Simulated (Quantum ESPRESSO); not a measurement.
## LaN under changes of volume

One of the cells (18.293 Å³/atom); the others are scaled copies at fixed shape and fractional positions:

```
La N
1.0
     4.42856    0.00000    0.00000
     0.00000    4.42856    0.00000
     0.00000    0.00000    3.73090
La N
2 2
Direct
  0.00000 0.50000 0.73851
  0.50000 0.00000 0.26149
  0.00000 0.00000 0.00000
  0.50000 0.50000 0.00000
```

The cell comes from a database or a generator and needn't be the stable form of this composition.

```yaml
Program: Quantum ESPRESSO 7.5
Functional: PBE
Potentials_or_basis: SSSP 1.3 efficiency PBE
Cutoff: 816 eV
Density_cutoff: 6531 eV
k_mesh: 6 × 6 × 7
Occupations: fermi-dirac, width 0.05 eV
Spin: no spin polarisation
```

| volume (Å³/atom) | energy over the lowest point (meV/atom) | pressure (GPa) | largest force (eV/Å) |
| --- | --- | --- | --- |
| 17.546 | 28.58 | 8.0 | 0.788 |
| 17.919 | 12.95 | 5.2 | 0.509 |
| 18.293 | 3.62 | 2.6 | 0.251 |
| 18.666 | 0.00 | 0.3 | 0.011 |
| 19.039 | ? | ? | ? |

**Question.** What does the run at 19.039 Å³/atom give?

**Answer.** Energy over the lowest point 1.52 meV/atom; pressure -1.8 GPa; largest force 0.211 eV/Å.

Worked out: A Birch-Murnaghan fit of order 2 (a polynomial in V^(-2/3)) to the other rows has its minimum at 18.74 Å³/atom, just outside them, with B0 = V·E''(V) = 109 GPa at fixed shape and positions, which overstates the stiffness. It gives 1.54 meV/atom at 19.039 Å³/atom, against the run's 1.52, and -dE/dV = -1.7 GPa, against -1.8.

Energies are extrapolated to zero smearing.

Time and hardware: 5 timed runs behind this (PBE single point; inputs of 4 atoms) needed 2.3 to 4.5 min of wall time each (median 2.8 min), on 2 MPI ranks of AMD EPYC 7R43 (Zen 3). Launch command: `OMP_NUM_THREADS=1 mpirun -n 2 pw.x -nk 2 -in pw.in > pw.out`. The hosts were shared, so the times are rough.
